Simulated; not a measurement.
## MgO: from supercell energies to defect levels (Li on the Mg site)

Computed with DFT PBE, scalar-relativistic, plane waves, PAW. (420 eV cutoff, 2×2×2 k-mesh, Gaussian smearing of 0.01 eV, collinear spin in charge 0 alone)

Host crystal, relaxed:

```
Mg O
1.0
     0.00000    2.12679    2.12679
     2.12679    0.00000    2.12679
     2.12679    2.12679    0.00000
Mg O
1 1
Direct
  0.00000 0.00000 0.00000
  0.50000 0.50000 0.50000
```

The Li on the Mg site was set at (0.000, 0.000, 0.000) of the host cell, in a supercell of 16 sites (154 Å³), relaxed at fixed cell in each charge q, from a start with the atoms near it displaced at random. The host's Kohn–Sham gap is 4.46 eV and its static dielectric constant 11.2 (mean). For each charge: the supercell's free energy over the neutral one with q electrons exchanged at the valence band top, F(q) − F(0) + qE_v; the image-charge term; and the term that aligns the potential far from the defect with the host's.

```csv
q,F(q) − F(0) + qE_v (eV),image charge (eV),alignment (eV)
0,0.000,0.000,0.000
-1,-0.680,0.347,0.844
```

Q: Add the terms and find the levels between neighbouring charges, ε(q/q′) = [A(q′) − A(q)]/(q − q′), with and without the two corrections.

A: A(q): 0.000 eV for 0, 0.510 eV for -1.
```csv
level,corrected (eV over E_v),uncorrected (eV)
(0/-1),0.51,-0.68
```

As a check, a point charge in a simple cubic cell of this volume has q²αe²/(2εL) = 0.341 q² eV (e² = 14.40 eV Å, α = 2.837, L = 5.36 Å); the shape of the real cell can change it somewhat. The term grows as q², so it pushes donor levels down and acceptor levels up. The program doubts the alignment for q = -1, so levels beside it are uncertain by about that term.

Q: Which of these charges is lowest with the Fermi level at the valence band top, at mid-gap and at the conduction band bottom?

A: The line A(q) + qE_F that lies lowest gives the charge: 0 at E_F = 0.00 eV, -1 at E_F = 2.23 eV, -1 at E_F = 4.46 eV. In charge 0 the cell has partly filled levels, from a carrier spread over the host's bands, a defect level that the small cell broadens into a band, or a degenerate defect level, so the levels beside it are doubtful. Without the alignment that the program doubts, the level (0/-1) would lie at -0.33 eV, outside the gap, so these runs don't decide whether the defect changes charge there. Charges beyond those computed could lie lower near the band edges.

Q: The neutral defect forms at 3.27 eV with atoms taken from and returned to the elements. What are the formation energies at those three Fermi levels, and what share of sites would hold the defect at 1200 K with E_F at mid-gap, if the host still stood at that temperature?

A: E_f = E_f(0) + A(q) + qE_F = 3.27, 1.55, -0.69 eV. In the dilute limit the share is exp(−E_f/k_BT) = exp(−1.546/0.1034) = 3.2×10⁻⁷, leaving out degeneracy and vibrational entropy. A negative value marks a Fermi level that can't be reached at these chemical potentials: the defect would form first and pull it back. Both elements stand at their elemental potentials, a limit that the host or competing compounds often put out of reach. The small cell and the narrow Kohn–Sham gap leave errors of tenths of an eV or more, which change the share by orders of magnitude.

Cost: 3 runs of about 4.4 core-minutes in all, on AMD EPYC (Zen 3) (shared hosts).